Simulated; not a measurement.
**VP2 at several levels of theory**

One geometry, relaxed with PBE, and single points on it; plane waves with PAW potentials, scalar-relativistic unless the row names spin-orbit coupling. Collinear spin, which adds to the cost, in r2SCAN (no moment survived); no spin polarisation in PBE, PBEsol. Meshes are on the primitive cell of 6 atoms. Gaps are the least over mesh and band path; pressure is positive in compression. Smearing is Gaussian, 0.10 eV.

Space group C2/m (No. 12). a = 8.456 Å, b = 3.107 Å, c = 7.172 Å, α = 90.00°, β = 119.19°, γ = 90.00°
```tsv
atom	site	symmetry	x	y	z
V	4i	m	0.1563	0.0000	0.6980
P	4i	m	0.3574	0.5000	0.9702
P	4i	m	0.1003	0.5000	0.4010
```

```
 level cutoff (eV) k mesh gap (eV) pressure (GPa) rough cost with bands (core-min)
   PBE          420  12×12×6         0             0.0                                 3
r2SCAN          500  12×12×6         0            -1.3                                10
PBEsol          420  12×12×6         0            -5.4                                 3
```